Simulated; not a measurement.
Input and command of a calculation (plane waves; scalar-relativistic PAW potentials unless the input names others):

```yaml
crystal:
  lattice:
    - [0.0, 3.9230932434, 3.9230932434]
    - [3.9230932434, 0.0, 3.9230932434]
    - [3.9230932434, 3.9230932434, 0.0]
  atoms:
    - { symbol: "Y", position: [0.5, 0.5, 0.5] }
    - { symbol: "Y", position: [0.75, 0.75, 0.75] }
    - { symbol: Pt, position: [0.125, 0.125, 0.125] }
    - { symbol: Pt, position: [0.625, 0.125, 0.125] }
    - { symbol: Pt, position: [0.125, 0.125, 0.625] }
    - { symbol: Pt, position: [0.125, 0.625, 0.125] }
basis:
  ecutwfc: 420
kpoints:
  mp_grid: { grid: [8, 8, 8], kspacing: 0.3 }
hamiltonian:
  xc: pbe
scf:
  occupations: { method: gaussian, width: 0.1 }
  max_iter: 60
output:
  forces: true
  eigenvalues: true
  stress: true
```

```bash
dft run input.yaml --threads 1 --pin off --max-ram 2560MiB --backend cpu --events-out ev --progress --plain --runs-dir out
```

Problem. Will this input run?

Solution. The program refuses it, because of a mesh typed together with a spacing (kpoints.mp_grid.kspacing: not typed → 0.3). Without that key it is accepted.

Abridged log:
```
Error: invalid value for `kpoints.mp_grid.kspacing`: mutually exclusive with `grid` — set one or the other
```